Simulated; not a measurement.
# SbAs under changes of volume

One of the cells (26.599 Å³/atom); the others are scaled copies at fixed shape and fractional positions:

```
Sb As
1.0
     2.03271    1.17359    3.71659
    -2.03271    1.17359    3.71659
     0.00000   -2.34718    3.71659
Sb As
1 1
Direct
  0.77090 0.77090 0.77090
  0.22910 0.22910 0.22910
```

The cell is a database's computed one.

```yaml
Program: an electronic-structure code
Functional: LDA
Potentials_or_basis: built-in PAW
Cutoff: "420 eV (not typed: the program's choice for these potentials)"
k_mesh: 8 × 8 × 8
Occupations: fermi-dirac, width 0.05 eV
Spin: spin-orbit coupling, no magnetisation
```

| volume (Å³/atom) | energy over the lowest point (meV/atom) | pressure (GPa) | largest force (eV/Å) |
| --- | --- | --- | --- |
| 25.003 | 0.80 | 1.0 | 0.386 |
| 25.535 | 0.00 | -0.5 | 0.245 |
| 26.067 | 3.82 | -1.8 | 0.116 |
| 26.599 | 11.80 | -3.0 | 0.004 |
| 27.131 | ? | ? | ? |
| 27.663 | 38.52 | -5.0 | 0.217 |
| 28.194 | 56.51 | -5.8 | 0.313 |

Q: What does the run at 27.131 Å³/atom give?

A: Energy over the lowest point 23.49 meV/atom; pressure -4.0 GPa; largest force 0.114 eV/Å.

Worked out: A Birch-Murnaghan fit of order 3 (a polynomial in V^(-2/3)) to the other rows has its minimum at 25.36 Å³/atom with B0 = V·E''(V) = 69 GPa and B' = 4.2 at fixed shape and positions, which overstates the stiffness. It gives 23.49 meV/atom at 27.131 Å³/atom, against the run's 23.49, and -dE/dV = -4.0 GPa, against -4.0.

Energies are extrapolated to zero smearing.

Caveats: the PAW data sets come from PBE, with cores solved anew for the run's functional, which leaves a small shift of forces and pressure.

Timing: 7 timed runs behind this (LDA single point with spin-orbit coupling; inputs of 2 atoms) took 12 to 14 s of wall time each (median 13 s), on 2 threads of Arm Neoverse V2. Launch command: `dft run input.yaml --threads 2 --pin off --max-ram 5120MiB --backend cpu --events-out ev --progress --plain --runs-dir out`. The hosts were shared, and the program was a development build.
